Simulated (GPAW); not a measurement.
# GeSe (Pnma) in GPAW: notebook, part 2 of 2

GPAW 26.7.0.

## 4. Band structure, C09-vdW, spin-orbit coupling, no magnetisation

Input file run.py:

```python
import numpy as np
from ase.dft.bandgap import bandgap
from ase.io import read, write
from gpaw import GPAW, PW
from gpaw.spinorbit import soc_eigenstates

atoms = read('GeSe.xyz')

calc = GPAW(mode=PW(600),
            xc={'name': 'C09-vdW', 'backend': 'libvdwxc'},
            kpts={'size': (2, 4, 4), 'gamma': True},
            occupations={'name': 'fermi-dirac', 'width': 0.05},
            nbands=37,
            convergence={'density': 1e-05, 'energy': 1e-05},
            maxiter=150,
            txt='gpaw.txt')
atoms.calc = calc
energy = atoms.get_potential_energy()
forces = atoms.get_forces()
calc.write('gs.gpw')
write('result.traj', atoms)
print(f'Energy: {energy:.6f} eV')
print('Forces (eV/A):')
print(forces.round(4))
print('Fermi level:', round(calc.get_fermi_level(), 4), 'eV')
print(f'Gap: {bandgap(calc)[0]:.4f} eV, direct: {bandgap(calc, direct=True)[0]:.4f} eV')

path = atoms.cell.bandpath('GXSYGZURTZ,YT,UX,SR', npoints=80, eps=1e-4)
bs_calc = calc.fixed_density(kpts=path, symmetry='off', nbands=66,
                             convergence={'bands': 'CBM+6.0', 'eigenstates': 1e-6}, txt='bands.txt')
bs = bs_calc.band_structure()
bs.write('bs.json')
print(f'Gap on the path: {bandgap(bs_calc)[0]:.4f} eV')

soc = soc_eigenstates(bs_calc, theta=0, phi=0)
np.savetxt('soc_bands.dat', soc.eigenvalues(), fmt='%.4f')
mesh = soc_eigenstates('gs.gpw', theta=0, phi=0)
np.savetxt('soc_mesh.dat', mesh.eigenvalues(), fmt='%.4f')
print('Fermi level with spin-orbit coupling:', round(mesh.fermi_level, 4), 'eV')
```

Input file GeSe.xyz:

```xyz
8
Lattice="10.7900000000 0.0000000000 0.0000000000 0.0000000000 3.8200000000 0.0000000000 0.0000000000 0.0000000000 4.3800000000" Properties=species:S:1:pos:R:3 pbc="T T T"
Se     1.5969200000      0.9550000000      2.2031400000
Se     6.9919200000      0.9550000000      4.3668600000
Se     3.7980800000      2.8650000000      0.0131400000
Se     9.1930800000      2.8650000000      2.1768600000
Ge     9.4844100000      0.9550000000      0.4642800000
Ge     4.0894100000      0.9550000000      1.7257200000
Ge     6.7005900000      2.8650000000      2.6542800000
Ge     1.3055900000      2.8650000000      3.9157200000
```

Potentials or basis: GPAW PAW data sets (gpaw-data 1.2.1), pw.

Launch:

```
> OMP_NUM_THREADS=1 python run.py
```

gpaw.txt:

```text
__  _  _
 | _ |_)|_||  |
 |__||  | ||/\| - 26.7.0

Input parameters:
  mode=PW(ecut=600.0),
  convergence={'density': 1e-05, 'energy': 1e-05},
  kpts=MonkhorstPack(size=(2, 4, 4), gamma=True),
  maxiter=150,
  nbands=37,
  occupations=Occupations(name='fermi-dirac', width=0.05),
  xc=XC(name='C09-vdW', backend='libvdwxc')

Diagonalizing LCAO Hamiltonian
Converting LCAO to pw mode
   .--------------------------.
  /|  Ge                      |
 * |               Se         |
 | |                      Se  |
 | | Se                       |
 | .--------Ge----------------.
 |/                      Ge  /
 *--------------------------*

Atoms  # Å, Bohr magnetons
|   | symbol |        x |        y |        z |    initial magnetic moments |
|---|--------|----------|----------|----------|-----------------------------|
| 0 |     Se | 1.596920 | 0.955000 | 2.203140 | ( 0.0000,  0.0000,  0.0000) |
| 1 |     Se | 6.991920 | 0.955000 | 4.366860 | ( 0.0000,  0.0000,  0.0000) |
| 2 |     Se | 3.798080 | 2.865000 | 0.013140 | ( 0.0000,  0.0000,  0.0000) |
| 3 |     Se | 9.193080 | 2.865000 | 2.176860 | ( 0.0000,  0.0000,  0.0000) |
| 4 |     Ge | 9.484410 | 0.955000 | 0.464280 | ( 0.0000,  0.0000,  0.0000) |
| 5 |     Ge | 4.089410 | 0.955000 | 1.725720 | ( 0.0000,  0.0000,  0.0000) |
| 6 |     Ge | 6.700590 | 2.865000 | 2.654280 | ( 0.0000,  0.0000,  0.0000) |
| 7 |     Ge | 1.305590 | 2.865000 | 3.915720 | ( 0.0000,  0.0000,  0.0000) |

Unit cell  # Å
| periodic |         x |        y |        z |   lengths |    angles |
|----------|-----------|----------|----------|-----------|-----------|
|      yes | 10.790000 | 0.000000 | 0.000000 | 10.790000 | 90.000000 |
|      yes |  0.000000 | 3.820000 | 0.000000 |  3.820000 | 90.000000 |
|      yes |  0.000000 | 0.000000 | 4.380000 |  4.380000 | 90.000000 |

Number of symmetries: 2
Symmetry operations  # r_c * U_cc + t_c -> r_c
|   | kind |            matrix            |
|---|------|------------------------------|
| 0 |  E   |  1, 0, 0,  0, 1, 0,  0, 0, 1 |
| 1 |  i   | -1, 0, 0,  0,-1, 0,  0, 0,-1 |

BZ-sampling:
  Number of BZ points: 32
  Number of IBZ points: 20

  Monkhorst-Pack size: [2, 4, 4]
  Monkhorst-Pack shift: [0.25, 0.125, 0.125]

K-points  # in reciprocal-cell coordinates
|     |                                coordinates |     weight |
|-----|--------------------------------------------|------------|
|   0 | (  0.00000000,   0.00000000,   0.00000000) | 0.03125000 |
|   1 | (  0.00000000,   0.00000000,   0.25000000) | 0.06250000 |
|   2 | (  0.00000000,   0.00000000,   0.50000000) | 0.03125000 |
|   3 | (  0.00000000,   0.25000000,  -0.25000000) | 0.06250000 |
|   4 | (  0.00000000,   0.25000000,   0.00000000) | 0.06250000 |
|   5 | (  0.00000000,   0.25000000,   0.25000000) | 0.06250000 |
|   6 | (  0.00000000,   0.25000000,   0.50000000) | 0.06250000 |
|   7 | (  0.00000000,   0.50000000,   0.00000000) | 0.03125000 |
[... 87 lines left out ...]
  Maximum mixing coefficient: 0.75
  Old densities: 10
  SVD Regularization: 0.005
  Good broyden scale: 1.0
  Trust region scale: 1.0
  Backstep threshold: 4.0
  History deletion threshold: 6.0
  Fourier metric: weight=20.0, sigma=0.015

occupation numbers:
  Fermi-Dirac:
    width: 0.0500  # eV

poisson solver:
  ecut: 4800.0  # eV

xc functional:
  name: vdW-C09 with libvdwxc
  Mode: serial
  Semilocal: GGA_X_C09X+LDA_C_PW with 2 nearest neighbor stencil
  Corresponding non-local functional: vdW-DF
  Local blocksize: 126 x 48 x 50
  PAW datasets: PBE

convergence criteria:
- Maximum integral of absolute [dens]ity change: 1e-05 electrons / valence electron
- Maximum [total energy] change in last 3 cyles: 1e-05 eV / valence electron
- Maximum integral of absolute [eigenst]ate change: 4e-08 eV^2 / valence electron
maximum number of iterations: 150

SCF iterations
|iter     | |      energy | eigst |  dens |
|---------|-|-------------|-------|-------|
|iter:   1| |  196.483181 | +0.04 |       |
|iter:   2| |  196.432731 | -2.04 | -1.12 |
|iter:   3| |  196.627488 | -2.53 | -1.16 |
|iter:   4| |  196.644364 | -2.97 | -1.62 |
|iter:   5| |  196.642131 | -3.47 | -2.02 |
|iter:   6| |  196.660647 | -4.03 | -2.09 |
|iter:   7| |  196.660784 | -5.33 | -2.66 |
|iter:   8| |  196.660775c| -6.66 | -3.34 |
|iter:   9| |  196.660773c| -7.87c| -3.80 |
|iter:  10| |  196.660773c| -7.71c| -4.43 |
|iter:  11| |  196.660773c| -8.77c| -5.26c|

Converged in 11 steps
Energy contributions relative to reference atoms: (reference = -492804.679932)

Energy contributions:
  Kinetic:          61.821802
  Coulomb:         -59.935526
  Zero:             -0.428731
  External:          0.000000
  Xc:              195.203254
  Entropy:          -0.000052
  Spinorbit:         0.000000
  ----------------------------
  Free energy:     196.660747
  Extrapolated:    196.660773

dipole moment: (0.001499, 0.000531, 0.000608)  # |e|*Ang

Fermi level: 6.280
Eigenvalues  # (at kpt = [0.000, 0.000, 0.000])
| band index |      eig [eV] | occ [0-2] |
|------------|---------------|-----------|
|          0 |        -8.623 |     2.000 |
|        ... |               |           |
|         12 |         2.595 |     2.000 |
|         13 |         3.058 |     2.000 |
|         14 |         3.966 |     2.000 |
|         15 |         4.139 |     2.000 |
|         16 |         4.686 |     2.000 |
|         17 |         4.909 |     2.000 |
[... 8 lines left out ...]
|         26 |         9.471 |     0.000 |
|         27 |        10.260 |     0.000 |
|        ... |               |           |
|         36 |        13.734 |     0.000 |

Gap: 0.696 eV
Transition (v -> c):
  (s=0, k=0, n=19, [0.00, 0.00, 0.00]) -> (s=0, k=0, n=20, [0.00, 0.00, 0.00])
No difference between direct/indirect transitions

Forces  # eV/Ang
|        x |        y |        z |
|----------|----------|----------|
| -0.27762 |  0.00002 | -0.06525 |  # Se   0
| -0.27761 |  0.00002 |  0.06528 |  # Se   1
|  0.27761 | -0.00002 | -0.06528 |  # Se   2
|  0.27762 | -0.00002 |  0.06525 |  # Se   3
|  0.21116 |  0.00000 | -0.07434 |  # Ge   4
|  0.21116 |  0.00000 |  0.07432 |  # Ge   5
| -0.21116 | -0.00000 | -0.07432 |  # Ge   6
| -0.21116 | -0.00000 |  0.07434 |  # Ge   7

# Writing to gs.gpw (mode='')
```

stdout:

```text
Energy: 196.660773 eV
Forces (eV/A):
[[-0.2776  0.     -0.0652]
 [-0.2776  0.      0.0653]
 [ 0.2776 -0.     -0.0653]
 [ 0.2776 -0.      0.0652]
 [ 0.2112  0.     -0.0743]
 [ 0.2112  0.      0.0743]
 [-0.2112 -0.     -0.0743]
 [-0.2112 -0.      0.0743]]
Fermi level: 6.2802 eV
Gap: 0.6964 eV, direct: 0.6964 eV
Gap on the path: 0.6314 eV
Fermi level with spin-orbit coupling: 6.2925 eV
```

Hardware: 1 thread of Intel Xeon 6975P-C (Granite Rapids), shared host.

Results:

- Free energy: 196.6607 eV
- Largest force: 0.285 eV/Å
- Band gap on the k mesh: 0.67 eV, direct
- Band gap along the path: 0.61 eV, indirect (least direct gap 0.67 eV)

Forces in eV/Å, atoms in the order of the input:
```
Se  -0.278  0.000 -0.065
Se  -0.278  0.000  0.065
Se   0.278  0.000 -0.065
Se   0.278  0.000  0.065
Ge   0.211  0.000 -0.074
Ge   0.211  0.000  0.074
Ge  -0.211  0.000 -0.074
Ge  -0.211  0.000  0.074
```

Levels at the corners of the path, in eV from the valence-band top:
| point | band 38 | band 39 | band 40 | band 41 | band 42 | band 43 |
| --- | --- | --- | --- | --- | --- | --- |
| Γ | -0.81 | -0.07 | -0.07 | 0.61 | 0.61 | 2.61 |
| X | -1.21 | -1.21 | -1.21 | 1.10 | 1.10 | 1.10 |
| S | -1.56 | -1.56 | -1.56 | 2.92 | 2.92 | 2.92 |
| Y | -0.39 | -0.39 | -0.39 | 1.32 | 1.32 | 1.32 |
| Γ | -0.81 | -0.07 | -0.07 | 0.61 | 0.61 | 2.61 |
| Z | -0.38 | -0.38 | -0.38 | 2.31 | 2.31 | 2.31 |
| U | -1.58 | -1.58 | -1.58 | 1.42 | 1.42 | 1.42 |
| R | -1.45 | -1.45 | -1.45 | 2.50 | 2.50 | 2.50 |
| T | -0.49 | -0.49 | -0.49 | 1.36 | 1.36 | 1.36 |
| Z | -0.38 | -0.38 | -0.38 | 2.31 | 2.31 | 2.31 |
| Y | -0.39 | -0.39 | -0.39 | 1.32 | 1.32 | 1.32 |
| T | -0.49 | -0.49 | -0.49 | 1.36 | 1.36 | 1.36 |
| U | -1.58 | -1.58 | -1.58 | 1.42 | 1.42 | 1.42 |
| X | -1.21 | -1.21 | -1.21 | 1.10 | 1.10 | 1.10 |
| S | -1.56 | -1.56 | -1.56 | 2.92 | 2.92 | 2.92 |
| R | -1.45 | -1.45 | -1.45 | 2.50 | 2.50 | 2.50 |

Caveat: the k mesh is coarse; spin-orbit coupling was added after a scalar SCF, so levels and gaps hold it while energy, forces, pressure and moments don't; this program's spin-orbit splittings come out too wide for heavy elements; the PAW data sets were made with another functional, which shifts forces and pressure a little.

## 5. Summary

```tsv
task	level	potentials or basis	spin	band path	band points	data set	spin axis theta (degrees)	spin axis phi (degrees)	gap on the mesh (eV)	largest force (eV/Å)
band structure	PBE	JTH PAW 2.0, PBE, pw	off	GXSYGZURTZ,YT,UX,SR	60	Ge jth, Se jth	-	-	0.73	0.22
equation of state	BEEF-vdW	GPAW PAW data sets (gpaw-data 1.2.1), pw	off	-	-	-	-	-	-	-
band structure	C09-vdW	GPAW PAW data sets (gpaw-data 1.2.1), pw	SOC, no magnetisation	GXSYGZURTZ,YT,UX,SR	80	-	0	0	0.67	0.29
```

Alike in all rows: cell as given; k mesh 2 × 4 × 4; cutoff (eV) 600; smearing fermi-dirac 0.05 eV; the mesh is coarse, so values aren't converged.

Caveats: some runs use coarse meshes; the PAW data sets were made with another functional, which shifts forces and pressure a little (some runs); the program truncates these outside data sets (some runs); spin-orbit coupling was added after a scalar SCF, so levels and gaps hold it while energy, forces, pressure and moments don't (some runs); this program's spin-orbit splittings come out too wide for heavy elements (some runs).

Total energies depend on the potentials used, so only differences within one code and one set of settings carry meaning.
